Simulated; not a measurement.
Runs of the program on EuNi2As2. The structure is tetragonal, space group I4/mmm (No. 139). Conventional cell: a = 4.087 Å, b = 4.087 Å, c = 10.127 Å, α = 90.00°, β = 90.00°, γ = 90.00°. Eu (site symmetry 4/mmm) is surrounded by 8 As at 3.20 Å and 8 Ni at 3.25 Å. Around As (site symmetry 4mm) lie 4 Ni at 2.35 Å. Ni (site symmetry -4m2) is surrounded by 4 As at 2.35 Å. The cell is a database's computed one.

```tsv
task	level	spin	cell	k mesh	cutoff (eV)	smearing	points for each segment of the path	gap on the mesh (eV)	pressure (GPa)	moment (μB)	largest force (eV/Å)
single point	PBE	collinear, ferromagnetic start	as given	9 × 9 × 9	420	gaussian 0.012 eV	-	none	1.8	6.86	0.30
band structure	RPBE	collinear, ferromagnetic start	as given	9 × 9 × 9	420	fermi-dirac 0.05 eV	14	none	5.0	(c)	0.43
band structure	PBEsol	non-collinear, ferromagnetic start, SOC	as given	7 × 7 × 7	420	fermi-dirac 0.05 eV	14	none	-3.8	6.73	0.15
band structure	BLYP	collinear, ferromagnetic start	as given	9 × 9 × 9	420	fermi-dirac 0.05 eV	14	none	(b)	(d)	(a)
band structure	r2SCAN	collinear, ferromagnetic start	as given	9 × 9 × 9	500	fermi-dirac 0.05 eV	14	none	-0.4	6.88	0.01
relaxation of cell and atoms	BLYP	collinear, ferromagnetic start	relaxed	9 × 9 × 9	420	fermi-dirac 0.05 eV	-	-	0.0	6.87	-
```

Alike in all rows: potentials or basis built-in PAW.

Problem. Estimate the missing entries.

Solution. (a) 0.37; (b) 8.7; (c) 6.83; (d) 6.82.

Caveats: without U or exact exchange the f levels are misplaced, which can close gaps and shift moments and volumes; spin-orbit coupling is left out, which moves the levels of the heavy elements (some runs); the PAW data sets come from PBE, with cores solved anew for the run's functional, which leaves a small shift of forces and pressure (some runs); the thresholds are loose for stress (some runs); the magnetic or orbital state may not be the lowest (some runs); the plane-wave basis is chosen anew once the cell has moved, so the energies of steps on either side of that aren't comparable (some runs).

A k mesh can miss the band edges, and rows without SOC leave out spin-orbit coupling on As, Eu.

A gap of «none» marks a metal or a gap under the smearing width.

Wall-clock times with 5 atoms in the input: PBE single point, 40 s; BLYP band structure, 62 s; RPBE band structure, 75 s; r2SCAN band structure, 2.9 min; BLYP cell relaxation, 4 min; PBEsol band structure with spin-orbit coupling, 6.7 min. They ran on 2 threads of AMD EPYC 7R43 (Zen 3) or Intel Xeon Platinum 8175M (Skylake/Cascade Lake). Launch command: `dft run input.yaml --threads 2 --pin off --max-ram 5632MiB --backend cpu --events-out ev --progress --plain --runs-dir out`. The times give a sense of scale, and aren't a controlled comparison. The hosts were shared with other jobs. The program was a development build.
